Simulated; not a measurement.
# AlBW (Cmcm): a series of runs, part 2 of 2

**3. Relaxation of cell and atoms, PBEsol**

input.yaml reads:

```yaml
crystal:
  lattice:
    - [1.60298037, -6.95869978, 0.0]
    - [1.60298037, 6.95869978, 0.0]
    - [0.0, 0.0, 3.10444525]
  atoms:
    - { symbol: W, position: [0.90958175, 0.09041825, 0.25] }
    - { symbol: W, position: [0.09041825, 0.90958175, 0.75] }
    - { symbol: Al, position: [0.30013847, 0.69986153, 0.75] }
    - { symbol: Al, position: [0.69986153, 0.30013847, 0.25] }
    - { symbol: B, position: [0.46548471, 0.53451529, 0.75] }
    - { symbol: B, position: [0.53451529, 0.46548471, 0.25] }
kpoints:
  mp_grid: { grid: [7, 7, 7] }
scf:
  occupations: { method: fermi_dirac, width: 0.05 }
hamiltonian:
  xc: pbesol
  pseudopotentials: { kind: all_electron, lapw: { basis_error: 0.002 } }
output:
  forces: true
  stress: true
relax:
  f_tol: 0.02
  max_steps: 60
  cell: {}
```

Potentials or basis: all-electron LAPW, scalar-relativistic.

The run is started by

```
dft run input.yaml --threads 4 --pin off --max-ram 12288MiB --backend cpu --events-out ev --progress --plain --runs-dir out
```

The log of the run:

```text
Warning: RAYON_NUM_THREADS=4 ignored (pool sized by the plan → 4); use --threads N
The last accepted step is kept in <dir> (removed where the run ends without a failure and the disk answers)
LAPW: plane waves up to 8.362 Å⁻¹, error target 2.0e-3 eV per atom; small_component_spin mean_spin; B in spheres of 0.885 Å, 5 of its electrons in bands, Dirac shells []; Al in spheres of 1.255 Å, 11 of its electrons in bands, Dirac shells []; W in spheres of 1.365 Å, 38 of its electrons in bands, Dirac shells [] (how accurate: hamiltonian.pseudopotentials.lapw.basis_error, Limitations)
Engine: dft, x86_64-unknown-linux-gnu
Pseudopotentials: kind: all_electron
Pseudopotential: W, LAPW, valence charge 38, lapw/all_electron/scalar/gaussian/W, Koelling and Harmon's equation, gaussian nucleus
Pseudopotential: Al, LAPW, valence charge 11, lapw/all_electron/scalar/gaussian/Al, Koelling and Harmon's equation, gaussian nucleus
Pseudopotential: B, LAPW, valence charge 5, lapw/all_electron/scalar/gaussian/B, Koelling and Harmon's equation, gaussian nucleus
Functional definition: PBEsol
  exchange = pbesol_x
  correlation = pbesol_c
Crystal: 6 atoms, lattice volume = 69.258 Å³
Basis set: ecut = 266.4339387789261 eV, 683 PW (Γ), FFT grids on a1+a2, a2, a3, exchange–correlation at level 2
Bands: 65, of which v1, the nominal top of the filled ones, is band 54 counted from 1 (53 counted from 0)
Symmetry: 8 space group operations
Space group: Cmcm (ITA 63), of the structure as read, at distance tolerance 4.1e-5 Å
k-points: 64 of 343
Non-local potential: W, projectors of the file, none
Non-local potential: Al, projectors of the file, none
Non-local potential: B, projectors of the file, none
Initial density: superposition of atomic densities (chi_scale 0.1, normalization cell, long waves kept (reshape's long-wave potential 0.48 eV rms))
Initial wavefunctions: plane waves of lowest kinetic energy (no species holds an atomic orbital)
Functional: x = pbesol(κ = 0.804, μ = 0.12345679012345678), c = pbesol(β = 0.046)
iter 1 solved again at ethr=3.16e-3 eV; its pass at ethr=1.00e-1 eV (dr2=3.42e0 eV) is discarded
SCF iter   1: F=—  HF=-892686.488975 eV  |F-HF|=—  |Δ(HF+E_count)|=         —  Δρ=5.24e-2  dr2=3.42e0  ethr=3.16e-3  ⟨swp⟩=2.0  Hψ=26445  notcnv=0
preconditioner: auto → Kerker (q_TF=auto, 2.938 Å⁻¹)  [metal: Δε(μ)=0.004 eV  Ē_g=21.061 eV  σ=0.050 eV  W_gap=0.02  n_scr=32 (ndim 8)  ℏωp=32.2 eV  f_vac=0.000  D(μ)=1.29/eV (n_scr^D=4)]
SCF iter   2: F=—  HF=-892685.295056 eV  |F-HF|=—  |Δ(HF+E_count)|=    1.19e0  Δρ=2.05e-2  dr2=1.06e0  ethr=3.16e-3  ⟨swp⟩=3.0  Hψ=12634  notcnv=0
SCF iter   3: F=—  HF=-892685.142173 eV  |F-HF|=—  |Δ(HF+E_count)|=   1.53e-1  Δρ=1.55e-2  dr2=4.69e-1  ethr=9.83e-4  ⟨swp⟩=2.0  Hψ=11954  notcnv=0
SCF iter   4: F=—  HF=-892685.072153 eV  |F-HF|=—  |Δ(HF+E_count)|=         —  Δρ=7.17e-3  dr2=1.33e-1  ethr=4.35e-4  ⟨swp⟩=2.3  Hψ=12369  notcnv=0
the basis was enlarged: its passes take 682.4 KiB over the memory plan, 4 of 4 planned eigensolver slots
SCF iter   5: F=—  HF=-892685.040111 eV  |F-HF|=—  |Δ(HF+E_count)|=   3.20e-2  Δρ=2.51e-3  dr2=1.51e-2  ethr=1.23e-4  ⟨swp⟩=2.6  Hψ=12401  notcnv=0
iter 6 solved again at ethr=5.32e-7 eV; its pass at ethr=1.39e-5 eV (dr2=5.75e-4 eV) is discarded
SCF iter   6: F=—  HF=-892685.038213 eV  |F-HF|=—  |Δ(HF+E_count)|=   1.90e-3  Δρ=6.86e-4  dr2=5.75e-4  ethr=5.32e-7  ⟨swp⟩=2.0  Hψ=20337  notcnv=0
SCF iter   7: F=—  HF=-892685.038127 eV  |F-HF|=—  |Δ(HF+E_count)|=   8.59e-5  Δρ=2.38e-4  dr2=7.29e-5  ethr=5.32e-7  ⟨swp⟩=2.0  Hψ=11806  notcnv=0
SCF iter   8: F=—  HF=-892685.038113 eV  |F-HF|=—  |Δ(HF+E_count)|=   1.39e-5  Δρ=5.23e-5  dr2=2.15e-6  ethr=6.75e-8  ⟨swp⟩=2.0  Hψ=11806  notcnv=0
SCF iter   9: F=—  HF=-892685.038113 eV  |F-HF|=—  |Δ(HF+E_count)|=   6.07e-7  Δρ=2.28e-5  dr2=7.66e-7  ethr=1.99e-9  ⟨swp⟩=2.2  Hψ=11822  notcnv=0
SCF iter  10: F=-892685.038112 eV  HF=-892685.038112 eV  |F-HF|=9.06e-8  |Δ(HF+E_count)|=   9.01e-8  Δρ=6.24e-6  dr2=7.45e-8  ethr=7.09e-10  ⟨swp⟩=2.0  Hψ=11806  notcnv=0
SCF 1 converged in 10 iterations: F = -892685.038112 eV  dr2 = 7.45e-8
relax step   1: F+E_penalty+E_count = -892685.03811241 eV  Δ(F+E_penalty+E_count) = +0.000e0 eV  max|allowed force component| = 9.277e-2 eV/Å  Δτ_max = 0.0000 Å  P = -1.615 GPa  Ω = 69.258 Å³  (10 SCF iters, accepted)
Crystal: 6 atoms, lattice volume = 68.683 Å³
[... 44 lines left out ...]
SCF iter   1: F=—  HF=-892685.041810 eV  |F-HF|=—  |Δ(HF+E_count)|=         —  Δρ=1.10e-4  dr2=1.30e-5  ethr=4.04e-9  ⟨swp⟩=5.0  Hψ=22714  notcnv=0
preconditioner: auto → Kerker (q_TF=auto, 2.941 Å⁻¹)  [metal: Δε(μ)=0.024 eV  Ē_g=21.838 eV  σ=0.050 eV  W_gap=0.12  n_scr=32 (ndim 8)  ℏωp=32.3 eV  f_vac=0.000  D(μ)=1.34/eV (n_scr^D=4)]
SCF iter   2: F=—  HF=-892685.041807 eV  |F-HF|=—  |Δ(HF+E_count)|=   2.85e-6  Δρ=7.07e-5  dr2=5.81e-6  ethr=4.04e-9  ⟨swp⟩=3.0  Hψ=11960  notcnv=0
SCF iter   3: F=—  HF=-892685.041805 eV  |F-HF|=—  |Δ(HF+E_count)|=   1.95e-6  Δρ=1.54e-5  dr2=5.53e-7  ethr=4.04e-9  ⟨swp⟩=3.0  Hψ=12295  notcnv=0
iter 4 solved again at ethr=4.38e-11 eV; its pass at ethr=5.12e-10 eV (dr2=4.73e-8 eV) is discarded
SCF iter   4: F=—  HF=-892685.041805 eV  |F-HF|=—  |Δ(HF+E_count)|=   9.16e-8  Δρ=3.80e-6  dr2=4.73e-8  ethr=4.38e-11  ⟨swp⟩=2.0  Hψ=20291  notcnv=0
SCF iter   5: F=-892685.041805 eV  HF=-892685.041805 eV  |F-HF|=3.81e-8  |Δ(HF+E_count)|=   3.98e-8  Δρ=2.73e-6  dr2=1.14e-8  ethr=4.38e-11  ⟨swp⟩=2.0  Hψ=11807  notcnv=0
SCF 5 converged in 5 iterations: F = -892685.041805 eV  dr2 = 1.14e-8
relax step   5: F+E_penalty+E_count = -892685.04180461 eV  Δ(F+E_penalty+E_count) = -1.472e-5 eV  max|allowed force component| = 3.784e-3 eV/Å  Δτ_max = 0.0011 Å  P = +0.023 GPa  Ω = 68.841 Å³  (5 SCF iters, accepted)
Basis set: ecut = 267.50852643842234 eV, 687 PW (Γ), FFT grids on a1+a2, a2, a3, exchange–correlation at level 2
iter 1 solved again at ethr=5.41e-11 eV; its pass at ethr=1.00e-1 eV (dr2=5.84e-8 eV) is discarded
SCF iter   1: F=—  HF=-892685.041808 eV  |F-HF|=—  |Δ(HF+E_count)|=         —  Δρ=3.25e-6  dr2=1.15e-8  ethr=5.41e-11  ⟨swp⟩=6.4  Hψ=29889  notcnv=0  reapply=35
preconditioner: auto → Kerker (q_TF=auto, 2.941 Å⁻¹)  [metal: Δε(μ)=0.025 eV  Ē_g=21.839 eV  σ=0.050 eV  W_gap=0.12  n_scr=32 (ndim 8)  ℏωp=32.3 eV  f_vac=0.000  D(μ)=1.34/eV (n_scr^D=4)]
SCF iter   2: F=-892685.041808 eV  HF=-892685.041808 eV  |F-HF|=1.91e-8  |Δ(HF+E_count)|=   4.09e-8  Δρ=2.06e-6  dr2=1.16e-8  ethr=1.06e-11  ⟨swp⟩=2.4  Hψ=11833  notcnv=0
SCF 6 converged in 2 iterations: F = -892685.041808 eV  dr2 = 1.16e-8
relax step   6: F+E_penalty+E_count = -892685.04180834 eV  Δ(F+E_penalty+E_count) = -3.724e-6 eV  max|allowed force component| = 3.827e-3 eV/Å  Δτ_max = 0.0000 Å  P = +0.022 GPa  Ω = 68.841 Å³  stress off target by 4.93e-2 GPa  SCF on the basis re-selected at this cell (its energy is not comparable with the rows above)  (2 SCF iters)
basis re-selected at this cell: Δ(F+E_penalty+E_count) = -3.724e-6 eV, ΔP = -0.000 GPa vs the last step (what re-selecting the basis moved, after the strain that the cell walked since its last selection, with what the two solves' SCF thresholds leave and, on support functions, any second-order correction that the steps lacked; it is no measure of the basis error at this ecutwfc). This SCF's stress stands 4.93e-2 GPa from its target on what of the cell is left free (relax.cell.stress_tol is 5.00e-2 GPa) and its largest allowed force component is 3.83e-3 eV/Å (relax.f_tol is 2.00e-2 eV/Å): within both
SCF converged after 2 iterations
Free energy (F): -892685.041808 eV
Harris-Foulkes:  -892685.041808 eV  (|F-HF|=1.91e-8)
Internal energy: -892685.030710 eV  (E = F + TS)
E sigma→0 (E₀):  -892685.036259 eV
Entropy (-TS):   -0.011098 eV (-1.850 meV/atom)
Fermi energy:    20.871740 eV
--- Per-component energies (eV) ---
  E_band       = -5972.376498
  E_kinetic    = 997944.259788
  E_xc         = -18616.687393
  E_electrostatic = -1872012.603106  (all electrons and nuclei)
  E_smearing   = -0.011098  (= −TS)
  E_closure    = 0.000000  (closes the sum)
  E_atoms      = -892636.112431  (free atoms, spherical and without spin; not in F)
  Σ components = -892685.041808   (vs F -892685.041808, Δ=0.00e0)
  Basis errors (estimates in eV, not in F): energy 5.6e-4 per atom: plane waves 4.8e-4 (2.6e-4 summed), levels above the bands 2.2e-57, relativity 4.1e-8, radial functions 7.7e-5, core shells 2.7e-6; eigenvalues (radial functions only) 2.2e-6; not estimated: angular momenta, meshes, grids; target (lapw.basis_error) 2.0e-3; muffin-tin radii B 0.884 Å, Al 1.253 Å, W 1.363 Å
--- Forces (eV/Å), atoms counted from 1 ---
  atom   1  W      0.00000000    -0.00271742     0.00000000
  atom   2  W      0.00000000     0.00271742     0.00000000
  atom   3  Al     0.00000000     0.00382740     0.00000000
  atom   4  Al     0.00000000    -0.00382740     0.00000000
  atom   5  B      0.00000000     0.00242845     0.00000000
  atom   6  B      0.00000000    -0.00242845     0.00000000
  max |Σ_I F_I| component: 4.34e-19 eV/Å
--- Stress (GPa, compression-positive) ---
        0.013759       0.000000       0.000000
        0.000000       0.049332       0.000000
        0.000000       0.000000       0.003624
  P = ⅓ Tr σ = 0.0222 GPa (0.222 kbar)
--- Relaxed structure (5 steps of the walk, 5 accepted, 1 SCFs on fresh bases) ---
  F+E_penalty+E_count = -892685.04180834 eV   max|allowed force component| = 3.827e-3 eV/Å   (the final SCF, on the basis selected at the relaxed cell)
  cell:  # Å, volume = 68.8412 Å³
    - [1.5956246474530051, -6.970820688707647, 0.0]
    - [1.5956246474530051, 6.970820688707647, 0.0]
    - [0.0, 0.0, 3.0945929770458744]
  atoms:
    - { symbol: W, position: [0.9097538198434111, 0.09024618015658892, 0.25] }
    - { symbol: W, position: [0.09024618015658892, 0.9097538198434111, 0.75] }
    - { symbol: Al, position: [0.30027850938572587, 0.6997214906142741, 0.75] }
    - { symbol: Al, position: [0.6997214906142741, 0.30027850938572587, 0.25] }
    - { symbol: B, position: [0.46581009755095476, 0.5341899024490453, 0.75] }
    - { symbol: B, position: [0.5341899024490453, 0.46581009755095476, 0.25] }
```

Run time: 2.8 min. Hardware: 4 threads of Intel Xeon at 2.50GHz (Skylake/Cascade Lake), shared host; peak memory 0.94 GiB.

What came out:

```
Free energy                            : -892685.0418 eV
Relaxed volume                         : 11.47 Å³/atom
Relaxed cell                           : a = 7.151 Å, b = 7.151 Å, c = 3.095 Å, α = 90.00°, β = 90.00°, γ = 154.21°
Space group after relaxing (to 0.05 Å) : Cmcm (No. 63)
Energy gained by relaxing              : 0.6 meV/atom
Ionic steps                            : 6
Pressure after relaxing                : 0.0 GPa
Largest force after relaxing           : 0.004 eV/Å
```

Forces on the atoms (eV/Å):
```
W    0.000 -0.003  0.000
W    0.000  0.003  0.000
Al   0.000  0.004  0.000
Al   0.000 -0.004  0.000
B    0.000  0.002  0.000
B    0.000 -0.002  0.000
```

Step by step:
| step | energy change (eV) | largest force (eV/Å) | volume (Å³) |
| --- | --- | --- | --- |
| 1 | 0.0000 | 0.0928 | 69.26 |
| 2 | -0.0031 | 0.0521 | 68.68 |
| 3 | -0.0036 | 0.0322 | 68.84 |
| 4 | -0.0037 | 0.0149 | 68.86 |
| 5 | -0.0037 | 0.0038 | 68.84 |
| 6 | -0.0037 | 0.0038 | 68.84 |

Final structure:
```xyz
6
Lattice="1.5956 -6.9708 0.0000 1.5956 6.9708 0.0000 0.0000 0.0000 3.0946" Properties=species:S:1:pos:R:3 pbc="T T T"
W     1.5956   -5.7126    0.7736
W     1.5956    5.7126    2.3209
Al    1.5956    2.7844    2.3209
Al    1.5956   -2.7844    0.7736
B     1.5956    0.4767    2.3209
B     1.5956   -0.4767    0.7736
```

Caveat: the k mesh is thin for a metal, which can move the energy by tens of meV per atom. The run has no spin-orbit coupling, so splittings on W are missing.

**4. Relaxation of cell and atoms, LDA**

input.yaml, as its differences from that of step 3:

```diff
@@ -17,3 +17,3 @@
 hamiltonian:
-  xc: pbesol
+  xc: lda
   pseudopotentials: { kind: all_electron, lapw: { basis_error: 0.002 } }
```

The run is started by

```
dft run input.yaml --threads 4 --pin off --max-ram 12288MiB --backend cpu --events-out ev --progress --plain --runs-dir out
```

Run time: 3.2 min. Hardware: 4 threads of Intel Xeon at 2.50GHz (Skylake/Cascade Lake), shared host; peak memory 0.94 GiB.

Results (log left out):

```yaml
Free_energy: -892403.0170 eV
Relaxed_volume: 11.24 Å³/atom
Relaxed_cell: a = 7.099 Å, b = 7.099 Å, c = 3.074 Å, α = 90.00°, β = 90.00°, γ = 154.18°
Space_group_after_relaxing_to_0.05_Å: Cmcm (No. 63)
Energy_gained_by_relaxing: 6.6 meV/atom
Ionic_steps: 7
Pressure_after_relaxing: 0.0 GPa
```

Step by step:
| step | energy change (eV) | largest force (eV/Å) | volume (Å³) |
| --- | --- | --- | --- |
| 1 | 0.0000 | 0.1500 | 69.26 |
| 2 | -0.0331 | 0.1023 | 66.80 |
| 3 | -0.0391 | 0.0757 | 67.49 |
| 4 | -0.0394 | 0.0327 | 67.49 |
| 5 | -0.0395 | 0.0020 | 67.46 |
| 6 | -0.0395 | 0.0012 | 67.46 |
| 7 | -0.0395 | 0.0012 | 67.46 |

Final structure:
```
CELL_PARAMETERS angstrom
1.58584 -6.91961 0.00000
1.58584 6.91961 0.00000
0.00000 0.00000 3.07398
ATOMIC_POSITIONS crystal
W 0.90955 0.09045 0.25000
W 0.09045 0.90955 0.75000
Al 0.30020 0.69980 0.75000
Al 0.69980 0.30020 0.25000
B 0.46594 0.53406 0.75000
B 0.53406 0.46594 0.25000
```

Caveat: the k mesh is thin for a metal, which can move the energy by tens of meV per atom.

**5. Overview**

| level | pressure (GPa) | relaxed volume (Å³/atom) |
| --- | --- | --- |
| PBE | 0.0 | 11.72 |
| PBEsol | 0.0 | 11.47 |
| LDA | 0.0 | 11.24 |

Alike in all rows: task relaxation of cell and atoms; potentials or basis all-electron LAPW, scalar-relativistic; no spin polarisation; cell relaxed; k mesh 7 × 7 × 7; smearing fermi-dirac 0.05 eV; basis error allowed 0.002 eV/atom.

Caveats: the k mesh is thin for a metal, which can move the energy by tens of meV per atom.

Compare energies only between runs with the same functional and basis.
